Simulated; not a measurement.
Density of states of Ti2Co (Fd-3m, a = 7.112 Å, b = 7.112 Å, c = 7.112 Å, α = 90.00°, β = 90.00°, γ = 90.00°), in states per eV and primitive cell, averaged over bins of 0.4 eV. Method: DFT PBE, scalar-relativistic, plane waves, PAW.

Plane waves to 420 eV, a k mesh through Γ of 10×10×10 on the computed 6-atom cell and Gaussian smearing (0.10 eV); collinear spin from starting moments 0 0 0 0 1.41 1.41 μB.

The cell is relaxed at this level. The states (both spins) are summed by tetrahedra on a 15×15×15 mesh at the self-consistent density. Energies are bin centres; the table starts no lower than −8 eV and ends at 6 eV, or lower where the solved bands end.

It is a metal at this level.

| E − E_F (eV) | total | Ti 3d up | Ti 3d down | Co 3d down | Co 3d up | Ti 4s up | Ti 4s down | Co 4s up |
| --- | --- | --- | --- | --- | --- | --- | --- | --- |
| -6.15 | 0.15 | 0.00 | 0.00 | 0.00 | 0.00 | 0.04 | 0.05 | 0.02 |
| -5.75 | 0.37 | 0.00 | 0.00 | 0.00 | 0.00 | 0.10 | 0.11 | 0.05 |
| -5.35 | 0.53 | 0.00 | 0.01 | 0.00 | 0.00 | 0.14 | 0.15 | 0.08 |
| -4.95 | 0.69 | 0.01 | 0.01 | 0.00 | 0.00 | 0.18 | 0.18 | 0.11 |
| -4.55 | 0.89 | 0.02 | 0.02 | 0.01 | 0.01 | 0.21 | 0.21 | 0.16 |
| -4.15 | 1.21 | 0.05 | 0.05 | 0.01 | 0.03 | 0.24 | 0.24 | 0.26 |
| -3.75 | 1.44 | 0.16 | 0.14 | 0.02 | 0.05 | 0.23 | 0.23 | 0.27 |
| -3.35 | 3.30 | 0.80 | 0.57 | 0.06 | 0.28 | 0.34 | 0.33 | 0.41 |
| -2.95 | 5.06 | 1.00 | 1.24 | 0.22 | 0.98 | 0.43 | 0.36 | 0.29 |
| -2.55 | 4.99 | 0.91 | 0.52 | 0.19 | 2.42 | 0.41 | 0.25 | 0.06 |
| -2.15 | 10.53 | 1.54 | 1.25 | 0.95 | 5.75 | 0.23 | 0.54 | 0.04 |
| -1.75 | 12.56 | 1.68 | 2.43 | 1.40 | 6.05 | 0.16 | 0.41 | 0.10 |
| -1.35 | 10.19 | 0.99 | 2.09 | 1.69 | 4.63 | 0.14 | 0.21 | 0.13 |
| -0.95 | 13.15 | 1.69 | 2.43 | 6.54 | 1.05 | 0.39 | 0.26 | 0.05 |
| -0.55 | 11.84 | 3.48 | 2.57 | 3.28 | 1.05 | 0.36 | 0.29 | 0.04 |
| -0.15 | 9.70 | 3.39 | 2.64 | 2.60 | 0.45 | 0.11 | 0.11 | 0.03 |
| 0.25 | 7.95 | 2.33 | 2.32 | 2.49 | 0.44 | 0.10 | 0.07 | 0.01 |
| 0.65 | 5.35 | 2.25 | 1.53 | 0.88 | 0.33 | 0.12 | 0.06 | 0.00 |
| 1.05 | 6.67 | 2.29 | 2.18 | 1.42 | 0.29 | 0.14 | 0.10 | 0.01 |
| 1.45 | 5.99 | 1.95 | 2.35 | 0.85 | 0.21 | 0.18 | 0.12 | 0.03 |
| 1.85 | 5.57 | 1.96 | 1.95 | 0.54 | 0.19 | 0.27 | 0.21 | 0.05 |
| 2.25 | 6.46 | 2.63 | 2.20 | 0.47 | 0.24 | 0.24 | 0.22 | 0.04 |
| 2.65 | 7.04 | 2.48 | 3.22 | 0.47 | 0.15 | 0.14 | 0.18 | 0.03 |
| 3.05 | 7.04 | 2.96 | 3.22 | 0.18 | 0.08 | 0.13 | 0.11 | 0.03 |

The columns after the total are the main Löwdin projections on the occupied valence shells of the potentials; 5 others are left out. The rest of the total lies in those, in shells that are empty in the free atom, which aren't projected, and between the atoms.

Only this magnetic start was tried.

Cost: 3 timed runs behind this (inputs of 2 to 6 atoms) took 5.6 to 60 s of wall time each, on 1 to 4 threads of Intel Xeon 6975P-C (Granite Rapids), where recorded. Launch command of the longest: `dft run input.yaml --threads 1 --pin off --max-ram 2560MiB --backend cpu --events-out ev --progress --plain --runs-dir out`. Some hosts were shared with other jobs. The program was a development build.
